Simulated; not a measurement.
Method: DFT PBE, scalar-relativistic, plane waves, PAW. Settings: cutoff 420 eV, Γ-centred meshes spaced at most about 0.3 Å⁻¹, and about 0.25 Å⁻¹ or finer for metals (2π included), Gaussian smearing. No spin polarisation in the final relaxations.

All energies are static (0 K, no zero-point motion).

Compare these two cells of AlPt, each relaxed at this level.

A.

```xyz
2
Lattice="3.0902 0.0000 0.0000 0.0000 3.0902 0.0000 0.0000 0.0000 3.0902" Properties=species:S:1:pos:R:3 pbc="T T T"
Al    0.0000    0.0000    0.0000
Pt    1.5451    1.5451    1.5451
```

B.

```xyz
8
Lattice="4.9161 0.0000 0.0000 0.0000 4.9161 0.0000 0.0000 0.0000 4.9161" Properties=species:S:1:pos:R:3 pbc="T T T"
Al    4.1495    4.1495    4.1495
Al    3.2246    0.7665    1.6915
Al    1.6915    3.2246    0.7665
Al    0.7665    1.6915    3.2246
Pt    0.7613    0.7613    0.7613
Pt    1.6968    4.1548    3.2193
Pt    3.2193    1.6968    4.1548
Pt    4.1548    3.2193    1.6968
```

**Question.** Which would you expect to be lower, and how large is the difference?

**Answer.** B is lower, by 114 meV/atom. A has the caesium chloride type, space group Pm-3m (No. 221), 14.8 Å³/atom and no gap on its mesh; B has the FeSi (B20) type, space group P2_13 (No. 198), 14.9 Å³/atom and no gap. Counting all near atoms (those within 1.25 times the shortest distance at each site; a plus sign parts nearer from farther groups), A has Al 8+6, Pt 8+6 and B has Al 7+6, Pt 7+6. In A, around Al lie 8 Pt at 2.68 Å and 6 Al at 3.09 Å; Pt is surrounded by 8 Al at 2.68 Å and 6 Pt at 3.09 Å. In B, Al is surrounded by 7 Pt at 2.62–2.65 Å and 6 Al at 3.04 Å; around Pt lie 7 Al at 2.62–2.65 Å and 6 Pt at 3.04 Å. Origin: A is a Materials Project cell, relaxed; B is a Materials Project cell, relaxed.

Spin–orbit coupling, which can matter for Pt, is left out.

Time and hardware: of two of the runs behind this (PBE cell relaxation; inputs of 2 to 8 atoms), the shorter needed 17 s of wall time and the longer 70 s, on one thread of Intel Xeon Platinum 8375C (Ice Lake). Launch command: `dft run input.yaml --threads 1 --pin off --max-ram 2560MiB --backend cpu --events-out ev --progress --plain --runs-dir out`. The hosts were shared, so the times are rough. The program was a development build.
